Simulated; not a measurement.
**How TiO₂ converges under different mixers and occupations**

System: TiO₂, a measured crystal structure (space group P4_2/mnm); the cell holds 6 atoms. Source: COD entry 4102355; the sample's temperature and pressure aren't taken into account, and it need not be the stable phase.

```xyz
6
Lattice="4.5888 0.0000 0.0000 0.0000 4.5888 0.0000 0.0000 0.0000 2.9576" Properties=species:S:1:pos:R:3 pbc="T T T"
Ti    0.0000    0.0000    0.0000
Ti    2.2944    2.2944    1.4788
O     1.3873    1.3873    0.0000
O     0.9071    3.6817    1.4788
O     3.2015    3.2015    0.0000
O     3.6817    0.9071    1.4788
```

Site labels below count the atoms in this order, from 1.

These are results of DFT, r2SCAN+U, PAW, plane waves, scalar-relativistic (development build ahead of 0.2.0), not measurements.

```yaml
Hubbard_term_Dudarev_form: U − J = 3 eV on Ti d, on Löwdin-orthonormalised all-electron atomic orbitals
Plane-wave_cutoff: 500 eV
k-point_mesh: 5×5×7 (Γ-centred)
Occupations: Gaussian smearing, 0.05 eV
Spin: collinear, starting moments Ti1 1.00, Ti2 -1.00 μB
```

The starting density is a sum of atomic densities. β is the mixing step of the charge; the magnetisation has a step of its own, which the program sets unless it is named.

Only one magnetic start was run, with no search, so the state need not be the lowest.

Launched as:
```sh
dft run input.yaml --threads 2 --pin off --max-ram 5120MiB --backend cpu --events-out ev --progress --plain --runs-dir out
```

Machine: 2 threads of AMD EPYC 9R45 96-Core Processor (Zen 5) (shared host).

Each row changes the named settings. The search for lower states is off throughout, and rows that name a mixer don't switch to direct minimisation unless they say so. “A, then B” is a new run with the settings A changed by B. Counts include iterations that the program adds to test a close or to solve more bands, and some failed runs stop two short of their limit.

| settings | iteration limit | outcome | wall time (s) | result against the default run |
| --- | --- | --- | --- | --- |
| default SCF settings | default | converged in 17 iterations | 6.6 | reference |
| Broyden, β 0.9, history 4, no preconditioner | 50 | converged in 17 iterations | 6.6 | the same free energy |
| linear mixing, β 0.3, no preconditioner | 50 | converged in 40 iterations | 12 | the same free energy |
| cutoff in an unknown unit | default | input refused | 0.01 | YAML parse error: error: line 20 column 12: unknown unit factor `ev/atom` [...] |
| Broyden, β 0.3, preconditioner Kerker scaled by the density of states | 50 | converged in 19 iterations | 7.1 | the same free energy |
| Broyden, β 0.5, preconditioner Resta | 50 | converged in 14 iterations | 5.8 | the same free energy |
| Broyden, β 0.3, preconditioner Kerker | 50 | converged in 19 iterations | 7.2 | the same free energy |
| Broyden, β 0.3, history 3, no preconditioner | 50 | converged in 22 iterations | 8.1 | the same free energy |
| Broyden, β 0.3, history 8, no preconditioner | 50 | converged in 19 iterations | 6.8 | the same free energy |
| linear mixing, β 1.0, Kerker | 50 | not converged after 50 iterations | 23 | cycles |
| linear mixing, β 1.0, Kerker, then mixing history raised to 8 | 50 | converged in 13 iterations | 5.4 | the same free energy |
| linear mixing, β 1.0, Kerker, then β lowered to 0.25 | 50 | not converged after 50 iterations | 11 | slow |
| linear mixing, β 1.0, Kerker, then preconditioner removed | 50 | not converged after 50 iterations | 78 | cycles |
| unknown smearing fermi | default | input refused | 0.02 | YAML parse error: error: line 24 column 26: unknown occupation method `fermi` (expected fermi_dirac ∣ gaussian ∣ methfessel_paxton ∣ cold ∣ fixed ∣ tetrahedron ∣ [...] |

With the default settings (Broyden mixing, preconditioner Resta) the run converges, non-magnetic, a gap of 2.52 eV on the k-mesh. At the default threshold and band count the same state takes 13 iterations at best (“linear mixing, β 1.0, Kerker, then mixing history raised to 8”) and 40 at worst (“linear mixing, β 0.3, no preconditioner”). 5 of 14 runs gave no result.
